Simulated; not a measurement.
Runs of the program on YbAl3. Symmetry: Pm-3m, No. 221, cubic system. Conventional cell: a = 4.292 Å, b = 4.292 Å, c = 4.292 Å, α = 90.00°, β = 90.00°, γ = 90.00°. Yb (site symmetry m-3m) is surrounded by 12 Al at 3.03 Å. Al (site symmetry 4/mmm) has 4 Yb at 3.03 Å and 8 Al at 3.03 Å as nearest neighbours. The cell comes from a database or a generator and needn't be the stable form of this composition.

```tsv
task	level	k mesh	points for each segment of the path	atoms under strain	gap on the mesh (eV)	pressure (GPa)	moment (μB)
phonons	PBE	5 × 5 × 5	-	-	none	-	0.00
phonons	PBEsol	5 × 5 × 5	-	-	none	-	0.00
band structure	BLYP	6 × 6 × 6	14	-	none	0.5	0.00
band structure	revPBE	6 × 6 × 6	14	-	none	(a)	0.00
elastic constants	PBE	5 × 5 × 5	-	clamped	none	-2.8	0.00
```

Alike in all rows: potentials or basis built-in PAW; spin collinear, ferromagnetic start; cell as given; cutoff (eV) 420; smearing fermi-dirac 0.05 eV.

Task: Estimate the missing entries.

Result: (a) -1.5.

Caveats: spin-orbit coupling is left out, which moves the levels of the heavy elements; without U or exact exchange the f levels are misplaced, which can close gaps and shift moments and volumes; the PAW data sets come from PBE, with cores solved anew for the run's functional, which leaves a small shift of forces and pressure (some runs); the starting moments weren't kept (some runs); elastic constants of metals need much finer meshes, so these are rough (some runs).

A k mesh can miss the band edges, and the runs leave out spin-orbit coupling on Yb.

A gap of «none» marks a metal or a gap under the smearing width.

Wall times: revPBE band structure (4 atoms), 3.5 s; BLYP band structure (4 atoms), 3.6 s; PBE elastic-constant run (4 atoms), 8.2 s; PBE phonon run, 16 s; PBEsol phonon run, 17 s. They ran on 2 threads of AMD EPYC 9R45 (Zen 5) or Intel Xeon 6975P-C (Granite Rapids). Launch command: `dft run input.yaml --threads 2 --pin off --max-ram 5632MiB --backend cpu --events-out ev --progress --plain --runs-dir out`. This isn't a like-for-like benchmark. The hosts were shared, and the program was a development build.
